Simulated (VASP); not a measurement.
# CaTl (Pm-3m) in VASP: single point with PBE

Aim: the single point of CaTl with PBE.

Program: VASP 6.6.1. These are calculated values, not measurements. Logs are shortened: lines on timing, memory, paths and dates and some standing lists are left out, and cuts for length are marked.

## (1) The undisturbed crystal

The structure is cubic, space group Pm-3m (No. 221). The conventional cell has a = 3.900 Å, b = 3.900 Å, c = 3.900 Å, α = 90.00°, β = 90.00°, γ = 90.00°. Ca (site symmetry m-3m) has 8 Tl at 3.38 Å as nearest neighbours. Tl (site symmetry m-3m) is surrounded by 8 Ca at 3.38 Å.

## (2) Single point, PBE (strained and moved within the space group)

File INCAR:

```
  PREC = Accurate
  ENCUT = 520
  EDIFF = 1E-7
  ISMEAR = 0
  SIGMA = 0.1
  LREAL = False
  LASPH = True
  NELM = 100
  ALGO = Normal
  ISIF = 2
  LWAVE = False
  LCHARG = False
  GGA = PE
  NBANDS = 18
```

File KPOINTS:

```
regular mesh
0
Gamma
  12 12 12
```

File POSCAR:

```
CaTl
1.0
    4.0235773000      0.0000000000      0.0000000000
    0.0000000000      4.0235773000      0.0000000000
    0.0000000000      0.0000000000      4.0235773000
Ca Tl
1 1
Direct
    0.0000000000      0.0000000000      0.0000000000
    0.5000000000      0.5000000000      0.5000000000
```

Potentials or basis: VASP PAW PBE potentials, release 64 (Ca_sv, Tl_d).

Started as:

```bash
$ cat potpaw_PBE.64/Ca_sv/POTCAR potpaw_PBE.64/Tl_d/POTCAR > POTCAR
$ mpirun -np 1 vasp_std > vasp.out
```

OUTCAR:

```text
PREC = Accurate
   ENCUT = 520
   EDIFF = 1E-7
   ISMEAR = 0
   LREAL = False
   LASPH = True
   NELM = 100
   ISIF = 2
   GGA = PE

 ion  position               nearest neighbor table
   1  0.000  0.000  0.000-   2 3.48   2 3.48   2 3.48   2 3.48   2 3.48   2 3.48   2 3.48   2 3.48

   2  0.500  0.500  0.500-   1 3.48   1 3.48   1 3.48   1 3.48   1 3.48   1 3.48   1 3.48   1 3.48

  LATTYP: Found a simple cubic cell.
 ALAT       =     4.0235773000

  Lattice vectors:

 A1 = (   4.0235773000,   0.0000000000,   0.0000000000)
 A2 = (   0.0000000000,   4.0235773000,   0.0000000000)
 A3 = (   0.0000000000,   0.0000000000,   4.0235773000)

Analysis of symmetry for initial positions (statically):
=====================================================================
 Subroutine PRICEL returns:
 Original cell was already a primitive cell.

 Routine SETGRP: Setting up the symmetry group for a
 simple cubic supercell.

 Subroutine GETGRP returns: Found 48 space group operations
 (whereof 48 operations were pure point group operations)
 out of a pool of 48 trial point group operations.

The static configuration has the point symmetry O_h .

Analysis of symmetry for dynamics (positions and initial velocities):
=====================================================================
 Subroutine PRICEL returns:
 Original cell was already a primitive cell.

 Routine SETGRP: Setting up the symmetry group for a
 simple cubic supercell.

 Subroutine GETGRP returns: Found 48 space group operations
 (whereof 48 operations were pure point group operations)
 out of a pool of 48 trial point group operations.

The dynamic configuration has the point symmetry O_h .

 Subroutine INISYM returns: Found 48 space group operations
 (whereof 48 operations are pure point group operations),
 and found     1 'primitive' translations

----------------------------------------------------------------------------------------

                                     Primitive cell

  volume of cell :      65.1384

  direct lattice vectors                    reciprocal lattice vectors
     4.023577300  0.000000000  0.000000000     0.248535054  0.000000000  0.000000000
     0.000000000  4.023577300  0.000000000     0.000000000  0.248535054  0.000000000
     0.000000000  0.000000000  4.023577300     0.000000000  0.000000000  0.248535054

  length of vectors
     4.023577300  4.023577300  4.023577300     0.248535054  0.248535054  0.248535054

[... 73 lines left out ...]
   ICHARG =      2    charge: 1-file 2-atom 10-const
   ISPIN  =      1    spin polarized calculation?
   LNONCOLLINEAR =      F non collinear calculations
   LSORBIT =      F    spin-orbit coupling
   LASPH  =      T    aspherical Exc in radial PAW
   ENCUT  =  520.0 eV  38.22 Ry    6.18 a.u.   7.48  7.48  7.48*2*pi/ulx,y,z
   NELM   =    100;   NELMIN=  2; NELMDL= -5     # of ELM steps
   EDIFF  = 0.1E-06   stopping-criterion for ELM
   LREAL  =      F    real-space projection
   EDIFFG = 0.1E-05   stopping-criterion for IOM
   NSW    =      0    number of steps for IOM
   IBRION =     -1    ionic relax: 0-MD 1-quasi-New 2-CG
   NFREE  =      0    steps in history (QN), initial steepest desc. (CG)
   ISIF   =      2    stress and relaxation
   ISYM   =      2    0-nonsym 1-usesym 2-fastsym
   POTIM  = 0.5000    time-step for ionic-motion
   TEBEG  =    0.0;   TEEND  =   0.0 temperature during run
   PSTRESS=    0.0 pullay stress
   NELECT =      23.0000    total number of electrons
   NUPDOWN=      -1.0000    fix difference up-down
   EMIN   =  10.00;   EMAX   =-10.00  energy-range for DOS
   EFERMI =   0.00;   METHOD = LEGACY
   ISMEAR =     0;   SIGMA  =   0.10  broadening in eV -4-tet -1-fermi 0-gaus
   EFERMI_NEDOS =   21; number of points for ismear=-14 and -15
   IALGO  =     38    algorithm
   IMIX   =      4    mixing-type and parameters
     AMIX     =   0.40;   BMIX     =  1.00
     AMIX_MAG =   1.60;   BMIX_MAG =  1.00
  volume/ion in A,a.u.               =      32.57       219.79
  Fermi-wavevector in a.u.,A,eV,Ry     =   1.157102  2.186606 18.216647  1.338886
  Thomas-Fermi vector in A             =   2.293717
   LORBIT       =      0    0 simple, 1 ext, 2 COOP (PROOUT), +10 PAW based schemes
   GGA     = PE    functional components
   LHFCALC =     F    Hartree Fock is set to
   AEXX    =    0.0000 exact exchange contribution
   IVDW    =     0    specifies the selected vdW correction
   LEPSILON=     F    determine dielectric tensor
   LRPA    =     F    only Hartree local field effects (RPA)
 non-spin polarized calculation
 Gauss-broadening in eV      SIGMA  =   0.10
  energy-cutoff  :      520.00
  volume of cell :       65.14
 maximum number of plane-waves:      1777
 NGX is ok and might be reduce to    30
   NGX = 15   NGY = 15   NGZ = 15

 number of electron      23.0000007 magnetization

 Free energy of the ion-electron system (eV)
  ---------------------------------------------------
  ext. energy  EPLUGINS =         0.00000000
  ---------------------------------------------------
  free energy    TOTEN  =        -4.99640020 eV

  energy without entropy =       -4.98814493  energy(sigma->0) =       -4.99227256

 E-fermi :   4.2341     XC(G=0):  -9.0552

 val. band max:        4.1931063920   @ k =   0.3333   0.2500   0.2500
 cond. band min:       4.2388808127   @ k =   0.1667   0.0000   0.0000
 fundamental gap:      0.0457744207
 Fermi energy:         4.2340570521

 k-point     1 :       0.0000    0.0000    0.0000
  band No.  band energies     occupation
      1     -37.6111      2.00000
      2     -18.5830      2.00000
      3     -18.5830      2.00000
      4     -18.5830      2.00000
      5      -7.1758      2.00000
      6      -7.1758      2.00000
[... 481 lines left out ...]
      5      -7.1538      2.00000
      6      -7.1094      2.00000
[... 10 lines left out ...]
     17       8.3186      0.00000
     18       9.2586      0.00000

 [... further k-points ...]
[... 5 lines left out ...]
  --------------------------------------------------------------------------------------
  -------------------------------------------------------------------------------------
  Total       -0.9515779     -0.9515779     -0.9515779      0.0000000     -0.0000000     -0.0000000
  in kB      -23.4054985    -23.4054985    -23.4054985      0.0000000     -0.0000000     -0.0000000
  external PRESSURE =     -23.4054985 kB  Pullay stress =       0.0000000 kB

 VOLUME and BASIS-vectors are now :
 -----------------------------------------------------------------------------
  energy-cutoff  :      520.00
  volume of cell :       65.14
      direct lattice vectors                 reciprocal lattice vectors
     4.023577300  0.000000000  0.000000000     0.248535054  0.000000000  0.000000000
     0.000000000  4.023577300  0.000000000     0.000000000  0.248535054  0.000000000
     0.000000000  0.000000000  4.023577300     0.000000000  0.000000000  0.248535054

 POSITION                                       TOTAL-FORCE (eV/Angst)
 -----------------------------------------------------------------------------------
      0.00000      0.00000      0.00000         0.000000      0.000000      0.000000
      2.01179      2.01179      2.01179         0.000000      0.000000      0.000000
 -----------------------------------------------------------------------------------
    total drift:                                0.000000      0.000000      0.000000

  FREE ENERGIE OF THE ION-ELECTRON SYSTEM (eV)
  ---------------------------------------------------
  free  energy   TOTEN  =        -4.9964001963 eV

  energy  without entropy=       -4.9881449304  energy(sigma->0) =       -4.99227256
```

OSZICAR:

```text
N       E                     dE             d eps       ncg     rms          rms(c)
DAV:   1     0.148312112221E+03    0.14831E+03   -0.11606E+04  3024   0.117E+03
DAV:   2    -0.109877788547E+01   -0.14941E+03   -0.14716E+03  3176   0.296E+02
DAV:   3    -0.496175481803E+01   -0.38630E+01   -0.38203E+01  4932   0.430E+01
DAV:   4    -0.505569796573E+01   -0.93943E-01   -0.93259E-01  3816   0.493E+00
DAV:   5    -0.505768776347E+01   -0.19898E-02   -0.19888E-02  4406   0.673E-01    0.319E+00
DAV:   6    -0.500290012731E+01    0.54788E-01   -0.15214E-01  3682   0.271E+00    0.197E+00
DAV:   7    -0.499738009844E+01    0.55200E-02   -0.41180E-02  3262   0.175E+00    0.690E-01
DAV:   8    -0.499628814397E+01    0.10920E-02   -0.66416E-03  4080   0.584E-01    0.658E-02
DAV:   9    -0.499638667183E+01   -0.98528E-04   -0.24892E-04  4046   0.106E-01    0.295E-02
DAV:  10    -0.499639992202E+01   -0.13250E-04   -0.29916E-05  4366   0.299E-02    0.509E-03
DAV:  11    -0.499640022029E+01   -0.29827E-06   -0.15867E-06  3750   0.949E-03    0.997E-04
DAV:  12    -0.499640019627E+01    0.24016E-07   -0.20056E-07  3180   0.240E-03
   1 F= -.49964002E+01 E0= -.49922726E+01  d E =-.825527E-02
```

It took 37 s on 1 thread of Intel Xeon 6975P-C (Granite Rapids), shared host; peak memory 0.24 GiB.

Results:

```
Free energy            : -4.9964 eV
Pressure               : -2.3 GPa
Band gap on the k mesh : none (metal or under the smearing width)
```

Spin-orbit coupling is left out, which matters for the levels of Tl.
